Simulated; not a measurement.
**Field gradients of Ba₄LiB₃N₆ from run to run**

Cell of run 1: a Materials Project structure (computed, not necessarily an observed phase).

```cif
data_Ba4LiB3N6
_symmetry_space_group_name_H-M 'Im-3m'
_symmetry_Int_Tables_number 229
_cell_length_a 7.9380
_cell_length_b 7.9380
_cell_length_c 7.9380
_cell_angle_alpha 90.000
_cell_angle_beta 90.000
_cell_angle_gamma 90.000
loop_
_atom_site_label
_atom_site_type_symbol
_atom_site_symmetry_multiplicity
_atom_site_Wyckoff_symbol
_atom_site_fract_x
_atom_site_fract_y
_atom_site_fract_z
Ba Ba 8 c 0.2500 0.2500 0.2500
Li Li 2 a 0.0000 0.0000 0.0000
B B 6 b 0.5000 0.0000 0.0000
N N 12 e 0.3290 0.0000 0.0000
```

One atom of each set is listed; the run and its k-mesh use a cell of 14 atoms with edges of 6.87, 6.87, 6.87 Å.

All runs are DFT with the program (plane waves and PAW, scalar-relativistic unless spin–orbit coupling is named, Γ-centred meshes, Fermi–Dirac smearing where given) in this cell.

Run 1: PBE, atoms as given; 420 eV, 5×5×5 k-points, smearing 0.02 eV.
Run 2: r2SCAN, atoms as given; 500 eV, 5×5×5 k-points, smearing 0.02 eV.
Run 3: PBE, gradients read without the response of the cores, atoms as given; 420 eV, 5×5×5 k-points, smearing 0.02 eV.

```json
{"run": "1", "Ba V_zz (η)": "-10.17 (0.00)", "B V_zz (η)": "-3.16 (0.00)"}
{"run": "2", "Ba V_zz (η)": "-10.54 (0.00)", "B V_zz (η)": "-3.32 (0.00)"}
{"run": "3", "Ba V_zz (η)": "?", "B V_zz (η)": "?"}
```

V_zz in 10²¹ V/m²; 2 of the 4 sets of like atoms are followed.

Problem. Estimate the row of run 3.

Solution. Ba: -9.92 (0.00); B: -3.17 (0.00). It lies nearest to run 1, from whose tensors on these sites it differs by 0.24 at most (largest principal value of the difference, on Ba). Taken one at a time, the functional (r2SCAN with its higher cutoff) moves the tensors on these sites by up to 0.38 (largest principal value of the change, on Ba), the response of the cores by 0.24 (Ba).

Without spin–orbit coupling (the program notes it for Ba) the gradients can shift by some per cent, and by up to a factor of two, as the program warns. In run 2 the atoms aren't at the calculated equilibrium (largest force 0.30 eV/Å).

Cost: 3 timed runs behind this (inputs of 14 atoms) needed 15 to 34 s of wall time each, on one thread of Arm Neoverse V1. Launch command: `dft run input.yaml --threads 1 --pin off --max-ram 2560MiB --backend cpu --events-out ev --progress --plain --runs-dir out`. The hosts were shared, so the times are rough. The program was a development build.
